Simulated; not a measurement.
## RbAu: the effect of functional

RbAu:

```
Au Rb
1.0
     4.04261    0.00000    0.00000
     0.00000    4.04261    0.00000
     0.00000    0.00000    4.04261
Au Rb
1 1
Direct
  0.00000 0.00000 0.00000
  0.50000 0.50000 0.50000
```

The cell isn't the ideal one: volume scaled by 0.96.

Alike in all runs:

- Program: an electronic-structure code
- Task: single point
- Potentials or basis: all-electron LAPW, scalar-relativistic
- Cutoff: 135 eV (chosen from the basis error)
- Basis error allowed: 0.001 eV/atom
- k mesh: 7 × 7 × 7
- Occupations: fermi-dirac, width 0.05 eV
- Spin: no spin polarisation

Question: One run gave: gap on the mesh 1.02 eV; pressure -0.2 GPa. Which functional did it use?
A. PBEsol
B. LDA
C. r2SCAN

Answer: A.

```csv
functional,gap on the mesh (eV),pressure (GPa)
LDA,1.01,-1.9
PBEsol,1.02,-0.2
r2SCAN,1.34,0.7
```

Caveats: spin-orbit coupling is left out, which moves the levels of the heavy elements; an odd mesh through Γ misses points on the zone boundary, where band edges often lie.

Wall times with 2 atoms in the input: LDA single point, 6.9 s; PBEsol single point, 9.7 s; r2SCAN single point, 14 s. They ran on one thread of Intel Xeon at 2.7 GHz. This isn't a like-for-like benchmark. The hosts were shared, and the program was a development build.
